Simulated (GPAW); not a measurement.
# CaS (Oldhamite) (Fm-3m) in GPAW: single point with HSE06

Aim: the single point of CaS (Oldhamite) with HSE06.

Everything below comes from runs of GPAW 26.7.0. Logs are shortened: lines on timing, memory, paths and dates and some standing lists are left out, and cuts for length are marked. The log counts tension as positive stress, the text compression.

## Step 1: The crystal as given

Symmetry: Fm-3m, No. 225, cubic system. The conventional cell has a = 5.686 Å, b = 5.686 Å, c = 5.686 Å, α = 90.00°, β = 90.00°, γ = 90.00°. Ca (site symmetry m-3m) is surrounded by 6 S at 2.84 Å. Around S (site symmetry m-3m) lie 6 Ca at 2.84 Å.

## Step 2: Single point, HSE06

File run.py:

```python
from ase import Atoms
from ase.dft.bandgap import bandgap
from ase.io import write
from ase.parallel import parprint
from gpaw import GPAW, PW

atoms = Atoms(['Ca', 'S'],
              cell=[[0.0, 2.843, 2.843],
                    [2.843, 0.0, 2.843],
                    [2.843, 2.843, 0.0]],
              scaled_positions=[[0.0, 0.0, 0.0],
                                [0.5, 0.5, 0.5]],
              pbc=True)

calc = GPAW(mode=PW(450),
            xc='HSE06',
            kpts={'size': (6, 6, 6), 'gamma': True},
            occupations={'name': 'fermi-dirac', 'width': 0.05},
            nbands=13,
            convergence={'density': 1e-05, 'energy': 1e-05},
            maxiter=60,
            txt='gpaw.txt')
atoms.calc = calc
energy = atoms.get_potential_energy()
forces = atoms.get_forces()
calc.write('gs.gpw')
write('result.traj', atoms)
parprint(f'Energy: {energy:.6f} eV')
parprint('Forces (eV/A):')
parprint(forces.round(4))
parprint('Fermi level:', round(calc.get_fermi_level(), 4), 'eV')
parprint(f'Gap: {bandgap(calc)[0]:.4f} eV, direct: {bandgap(calc, direct=True)[0]:.4f} eV')
```

Potentials or basis: GPAW PAW data sets (gpaw-data 1.2.1), pw.

Started as:

```bash
$ OMP_NUM_THREADS=1 mpirun -n 8 gpaw python run.py
```

gpaw.txt:

```text
__  _  _
 | _ |_)|_||  |
 |__||  | ||/\| - 26.7.0

Input parameters:
  mode=PW(ecut=450.00000000000006),
  convergence={'density': 1e-05, 'energy': 1e-05},
  kpts=MonkhorstPack(size=(6, 6, 6), gamma=True),
  maxiter=60,
  nbands=13,
  occupations=Occupations(name='fermi-dirac', width=0.05),
  xc=XC(name='HSE06')

Diagonalizing LCAO Hamiltonian
Converting LCAO to pw mode

                S

       Ca

Atoms  # Å, Bohr magnetons
|   | symbol |        x |        y |        z |    initial magnetic moments |
|---|--------|----------|----------|----------|-----------------------------|
| 0 |     Ca | 0.000000 | 0.000000 | 0.000000 | ( 0.0000,  0.0000,  0.0000) |
| 1 |      S | 2.843000 | 2.843000 | 2.843000 | ( 0.0000,  0.0000,  0.0000) |

Unit cell  # Å
| periodic |        x |        y |        z |  lengths |    angles |
|----------|----------|----------|----------|----------|-----------|
|      yes | 0.000000 | 2.843000 | 2.843000 | 4.020609 | 60.000000 |
|      yes | 2.843000 | 0.000000 | 2.843000 | 4.020609 | 60.000000 |
|      yes | 2.843000 | 2.843000 | 0.000000 | 4.020609 | 60.000000 |

Number of symmetries: 48
Symmetry operations  # r_c * U_cc + t_c -> r_c
|    | kind |            matrix            |
|----|------|------------------------------|
|  0 |  σ   |  1, 0, 0,  1, 0,-1,  1,-1, 0 |
|  1 |  C2  |  1, 0, 0,  1,-1, 0,  1, 0,-1 |
|  2 |  E   |  1, 0, 0,  0, 1, 0,  0, 0, 1 |
|  3 |  σ   |  1, 0, 0,  0, 0, 1,  0, 1, 0 |
|  4 |  C4  |  1, 0,-1,  1, 0, 0,  1,-1, 0 |
|  5 |  S6  |  1, 0,-1,  1,-1, 0,  1, 0, 0 |
|  6 |  σ   |  1, 0,-1,  0, 1,-1,  0, 0,-1 |
|  7 |  C3  |  1, 0,-1,  0, 0,-1,  0, 1,-1 |
|  8 |  S6  |  1,-1, 0,  1, 0, 0,  1, 0,-1 |
|  9 |  C4  |  1,-1, 0,  1, 0,-1,  1, 0, 0 |
| 10 |  C3  |  1,-1, 0,  0,-1, 1,  0,-1, 0 |
| 11 |  σ   |  1,-1, 0,  0,-1, 0,  0,-1, 1 |
| 12 |  σ   |  0, 1, 0,  1, 0, 0,  0, 0, 1 |
| 13 |  C4  |  0, 1, 0,  0, 1,-1, -1, 1, 0 |
| 14 |  C3  |  0, 1, 0,  0, 0, 1,  1, 0, 0 |
| 15 |  S6  |  0, 1, 0, -1, 1, 0,  0, 1,-1 |
| 16 |  C2  |  0, 1,-1,  1, 0,-1,  0, 0,-1 |
| 17 |  σ   |  0, 1,-1,  0, 1, 0, -1, 1, 0 |
| 18 |  S4  |  0, 1,-1,  0, 0,-1,  1, 0,-1 |
| 19 |  C4  |  0, 1,-1, -1, 1, 0,  0, 1, 0 |
| 20 |  C3  |  0, 0, 1,  1, 0, 0,  0, 1, 0 |
| 21 |  σ   |  0, 0, 1,  0, 1, 0,  1, 0, 0 |
| 22 |  S6  |  0, 0, 1,  0,-1, 1, -1, 0, 1 |
| 23 |  C4  |  0, 0, 1, -1, 0, 1,  0,-1, 1 |
| 24 |  S4  |  0, 0,-1,  1, 0,-1,  0, 1,-1 |
| 25 |  C3  |  0, 0,-1,  0, 1,-1,  1, 0,-1 |
| 26 |  C2  |  0, 0,-1,  0,-1, 0, -1, 0, 0 |
| 27 |  S6  |  0, 0,-1, -1, 0, 0,  0,-1, 0 |
| 28 |  S4  |  0,-1, 1,  1,-1, 0,  0,-1, 0 |
| 29 |  C4  |  0,-1, 1,  0, 0, 1, -1, 0, 1 |
| 30 |  C2  |  0,-1, 1,  0,-1, 0,  1,-1, 0 |
| 31 |  σ   |  0,-1, 1, -1, 0, 1,  0, 0, 1 |
| 32 |  C3  |  0,-1, 0,  1,-1, 0,  0,-1, 1 |
| 33 |  S6  |  0,-1, 0,  0, 0,-1, -1, 0, 0 |
| 34 |  S4  |  0,-1, 0,  0,-1, 1,  1,-1, 0 |
| 35 |  C2  |  0,-1, 0, -1, 0, 0,  0, 0,-1 |
| 36 |  C2  | -1, 1, 0,  0, 1, 0,  0, 1,-1 |
| 37 |  S6  | -1, 1, 0,  0, 1,-1,  0, 1, 0 |
| 38 |  S4  | -1, 1, 0, -1, 0, 1, -1, 0, 0 |
| 39 |  C3  | -1, 1, 0, -1, 0, 0, -1, 0, 1 |
| 40 |  S6  | -1, 0, 1,  0, 0, 1,  0,-1, 1 |
| 41 |  C2  | -1, 0, 1,  0,-1, 1,  0, 0, 1 |
| 42 |  C3  | -1, 0, 1, -1, 1, 0, -1, 0, 0 |
| 43 |  S4  | -1, 0, 1, -1, 0, 0, -1, 1, 0 |
| 44 |  C2  | -1, 0, 0,  0, 0,-1,  0,-1, 0 |
[... 86 lines left out ...]
      filter: 1.77  # [Å]
      core: 1.66  # [Å]
    projectors
    | kind |    occ | energy [eV] | rcut [Å] |
    |------|--------|-------------|----------|
    |   3s |  2.000 |     -17.254 |    0.974 |
    |   3p |  4.000 |      -7.008 |    0.979 |
    |    s |        |       9.957 |    0.974 |
    |    p |        |      20.203 |    0.979 |
    |    d |        |       0.000 |    0.900 |

    Using partial waves for S as LCAO basis

Reference energy: -29368.489130  # eV

eigensolver:
  PPCG
  Converge bands: occupied
  niter=2

density mixing:
  MSR1-Mixer
  Pratt-step length: 0.05
  Maximum mixing coefficient: 0.75
  Old densities: 10
  SVD Regularization: 0.005
  Good broyden scale: 1.0
  Trust region scale: 1.0
  Backstep threshold: 4.0
  History deletion threshold: 6.0
  Fourier metric: weight=20.0, sigma=0.015

occupation numbers:
  Fermi-Dirac:
    width: 0.0500  # eV

poisson solver:
  ecut: 3600.0000000000005  # eV

xc functional:
  name: HYB_GGA_XC_HSE06 with 2 nearest neighbor stencil

convergence criteria:
- Maximum integral of absolute [dens]ity change: 1e-05 electrons / valence electron
- Maximum [total energy] change in last 3 cyles: 1e-05 eV / valence electron
- Maximum integral of absolute [eigenst]ate change: 4e-08 eV^2 / valence electron
maximum number of iterations: 60

IBZ(<points: 16, symmetries: 48>)
Occupied bands: 8
SCF iterations
|iter     | |      energy | eigst |  dens |
|---------|-|-------------|-------|-------|
|iter:   1| | -419.004571 | +0.20 |       |
|iter:   2| |  -21.829520 | -0.79 | -0.84 |
|iter:   3| |  -21.946371 | -1.90 | -1.11 |
|iter:   4| |  -21.880305 | -2.26 | -1.23 |
|iter:   5| |  -21.875771 | -2.28 | -1.37 |
|iter:   6| |  -21.889123 | -3.11 | -1.56 |
|iter:   7| |  -21.882878 | -3.25 | -1.79 |
|iter:   8| |  -21.883398 | -4.36 | -2.41 |
|iter:   9| |  -21.883566 | -4.71 | -2.57 |
|iter:  10| |  -21.883203 | -5.15 | -2.57 |
|iter:  11| |  -21.883067 | -5.28 | -2.70 |
|iter:  12| |  -21.882918 | -5.16 | -2.85 |
|iter:  13| |  -21.882925c| -5.30 | -3.35 |
|iter:  14| |  -21.882917c| -6.33 | -3.52 |
|iter:  15| |  -21.882916c| -6.53 | -4.00 |
|iter:  16| |  -21.882916c| -8.48c| -4.58 |
|iter:  17| |  -21.882917c| -8.26c| -4.84 |
|iter:  18| |  -21.882917c| -9.41c| -5.34c|

Converged in 18 steps
Energy contributions relative to reference atoms: (reference = -29368.489130)

Energy contributions:
  Kinetic:           9.585119
  Coulomb:          -7.480369
  Zero:             -0.559479
  External:          0.000000
  Xc:              383.035884
  Entropy:          -0.000000
  Spinorbit:         0.000000
  Hybrid_Xc_Cc:      -354.639186
  Hybrid_Xc_Vc:       -11.659372
  Hybrid_Xc_Vv:       -40.165514
  ----------------------------
  Free energy:     -21.882917
  Extrapolated:    -21.882917

dipole moment: (-18.768816, -18.768816, -18.768816)  # |e|*Ang

Fermi level: 5.545
Eigenvalues  # (at kpt = [0.000, 0.000, 0.000])
| band index |      eig [eV] | occ [0-2] |
|------------|---------------|-----------|
|          0 |       -38.575 |     2.000 |
|          1 |       -18.097 |     2.000 |
|          2 |       -18.097 |     2.000 |
|          3 |       -18.097 |     2.000 |
|          4 |        -8.900 |     2.000 |
|          5 |         3.621 |     2.000 |
|          6 |         3.621 |     2.000 |
|          7 |         3.621 |     2.000 |
|          8 |         8.815 |     0.000 |
|          9 |         9.121 |     0.000 |
|         10 |         9.121 |     0.000 |
|         11 |         9.123 |     0.000 |
|         12 |         9.777 |     0.000 |

Gap: 3.439 eV
Transition (v -> c):
  (s=0, k=0, n=7, [0.00, 0.00, 0.00]) -> (s=0, k=12, n=8, [0.50, 0.50, 0.00])
Direct/indirect transitions are different
Direct gap: 4.348 eV
Transition at: (s=0, k=12, n=7, [0.50, 0.50, 0.00])

Forces  # eV/Ang
|        x |       y |       z |
|----------|---------|---------|
| -0.00000 | 0.00000 | 0.00000 |  # Ca   0
|  0.00000 | 0.00000 | 0.00000 |  # S    1

# Writing to gs.gpw (mode='')
```

stdout:

```text
Energy: -21.882917 eV
Forces (eV/A):
[[-0.  0.  0.]
 [ 0.  0.  0.]]
Fermi level: 5.5454 eV
Gap: 3.4386 eV, direct: 4.3480 eV
```

It took 14 min on 8 MPI ranks of Arm Neoverse V1, shared host; peak memory 0.22 GiB.

What came out:

```
Free energy            : -21.8829 eV
Band gap on the k mesh : 3.44 eV, indirect (least direct gap 4.35 eV)
```

Caveat: the PAW data sets were made with another functional, which shifts forces and pressure a little.
